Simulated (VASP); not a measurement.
# AlP: GW band gap, scheme by scheme

AlP, F-43m (no. 216), 2 atoms in the cell. PBE, GW; PAW potentials P_GW, Al_GW (PBE set).

| GW scheme | Iterations | Frequency points | Quasiparticle gap on the mesh (eV) | Gap of the starting point on the mesh (eV) | Quasiparticle gap at the zone centre (eV) | Starting gap at the zone centre (eV) | Correction of the gap between the band edges on the mesh (eV) | Time (s) |
|---|---|---|---|---|---|---|---|---|
| evGW0 low-scaling | 4 | 12 | 2.42 | 1.55 | 4.42 | 3.34 | 0.87 | 1616 |
| evGW0 | 4 | 48 | 2.45 | 1.55 | 4.47 | 3.34 | 0.91 | 141 |
| QSGW0 | 4 | 48 | 2.46 | 1.55 | 4.49 | 3.34 | 0.91 | 284 |
| COHSEX | 6 | 1 | 3.60 | 1.55 | 5.69 | 3.34 | 2.05 | 288 |

Limits: the mesh is coarse: the screening isn't converged, and the gap may still move by about 0.1 eV.

## Input of the first row

INCAR.step1:
```
ALGO = Normal
EDIFF = 1E-8
ENCUT = 300
GGA = PE
ISMEAR = 0
KPAR = 4
LASPH = True
LCHARG = False
LREAL = False
LWAVE = True
NELM = 150
PREC = Accurate
SIGMA = 0.05
```

INCAR.step2, as INCAR.step1 but for:
```
- ALGO = Normal
- NELM = 150
+ ALGO = Exact
+ ISTART = 1
+ LOPTICS = True
+ NBANDS = 188
+ NELM = 1
```

INCAR.step3:
```
ALGO = EVGW0R
ENCUT = 300
ENCUTGW = 160
GGA = PE
ISMEAR = 0
ISTART = 1
LASPH = True
LCHARG = False
LFOCKSTD = True
LREAL = False
LWAVE = False
MAXMEM = 1800
NBANDS = 188
NBANDSGW = 14
NELMGW = 4
NOMEGA = 12
PREC = Accurate
PRECFOCK = Fast
SIGMA = 0.05
```

KPOINTS:
```
k-points
0
Gamma
  4 4 4
```

POSCAR:
```
AlP
1.0
    0.0000000000      2.7255000000      2.7255000000
    2.7255000000      0.0000000000      2.7255000000
    2.7255000000      2.7255000000      0.0000000000
P Al
1 1
Direct
    0.7500000000      0.7500000000      0.7500000000
    0.0000000000      0.0000000000      0.0000000000
```

Commands (each step's output is kept before the next begins):
```
cat potpaw_PBE.64/P_GW/POTCAR potpaw_PBE.64/Al_GW/POTCAR > POTCAR
cp INCAR.step1 INCAR
mpirun -np 4 vasp_std > vasp.out
cp INCAR.step2 INCAR
mpirun -np 4 vasp_std > vasp.out
cp INCAR.step3 INCAR
mpirun -np 4 vasp_std > vasp.out
```

Changes of the last row against the first:
```
(step 3)
- ALGO = EVGW0R
- NOMEGA = 12
- NELMGW = 4
- MAXMEM = 1800
- LFOCKSTD = True
+ ALGO = QPGW
+ NOMEGA = 1
+ NELMGW = 6
+ LOPTICS = True
+ LPEAD = True
+ KPAR = 4
```

VASP 6.6.1 took 1616 s on 4 cores (AMD EPYC 7R43 (Zen 3)), a shared host.
